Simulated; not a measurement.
## BaF2 (Fm-3m), two-dimensional strain map

These are results of DFT r2SCAN, scalar-relativistic, plane waves, PAW, not measurements. Settings: plane waves to 500 eV, k-mesh 6×6×6 (Γ-centred), Gaussian smearing 0.05 eV. No spin polarisation. Energies are free energies at this smearing, counted from the undisturbed cell; pressure is positive in compression.

The undisturbed cell (as given, not relaxed at this level; it stands at -0.2 GPa):

```yaml
crystal:
  lattice:
    - [0.00000, 3.10005, 3.10005]
    - [3.10005, 0.00000, 3.10005]
    - [3.10005, 3.10005, 0.00000]
  atoms:
    - { symbol: Ba, position: [0.00000, 0.00000, 0.00000] }
    - { symbol: F, position: [0.25000, 0.25000, 0.25000] }
    - { symbol: F, position: [0.75000, 0.75000, 0.75000] }
```

The cell is strained by p along both x and y and by q along z, fractional coordinates fixed. Points are written (p, q).

Energy above the undisturbed cell in meV/atom (a dash: not computed):

```csv
p \ q,-0.050,-0.025,0.000,0.025,0.050
-0.050,99.2,67.5,45.8,33.4,29.8
-0.025,41.9,21.7,10.3,7.1,11.5
0.000,14.2,?,0.0,4.0,14.8
0.025,11.6,7.8,11.0,20.7,36.3
0.050,?,?,40.0,53.9,?
```

Task: Fill in the withheld energies.

Result: (0.000, -0.025): 3.2; (0.050, -0.050): 30.1; (0.050, -0.025): 31.9; (0.050, 0.050): 73.2.

Run times: 25 of the runs behind this (r2SCAN single point; inputs of 3 atoms) took 3.3 to 6.6 s of wall time each (median 6.1 s), on one thread of Arm Neoverse V1. Launch command: `dft run input.yaml --threads 1 --pin off --max-ram 2560MiB --backend cpu --events-out ev --progress --plain --runs-dir out`. The hosts were shared, and the program was a development build.
